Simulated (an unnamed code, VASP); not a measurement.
# Two plane-wave programs on SnS2

```xyz
3
Lattice="3.6646 0.0000 0.0000 -1.8323 3.1737 0.0000 0.0000 0.0000 23.4365" Properties=species:S:1:pos:R:3 pbc="T T T"
S     0.0000    0.0000    4.5000
S     1.8323    1.0579    7.4683
Sn    0.0000    2.1158    5.9841
```

Alike in both runs: task single point; functional PBE; dispersion D3(BJ); k mesh 9 × 9 × 1; occupations gaussian, width 0.05 eV; no spin polarisation.

|  | VASP | unnamed code |
| --- | --- | --- |
| version | VASP 6.6.1 | unnamed code |
| potentials or method | VASP PAW PBE potentials, release 64 (S, Sn_d) | scalar-relativistic, plane waves, PAW |
| plane-wave cutoff (eV) | 520 | 420 |
| valence electrons in the cell | 26 | 26 |

VASP gave:

* gap on the k mesh at the Fermi level (eV): 1.63
* least direct gap on the mesh (eV): 1.88
* rms of the force components (eV/Å): 0.004

Estimate the unnamed code's values.

gap on the k mesh at the Fermi level (eV): 1.64; least direct gap on the mesh (eV): 1.88; rms of the force components (eV/Å): 0.001.

The functional is the same, so the differences come from potentials, cutoffs and numerics.

Caveats: spin-orbit coupling is left out, which moves the levels of the heavy elements.
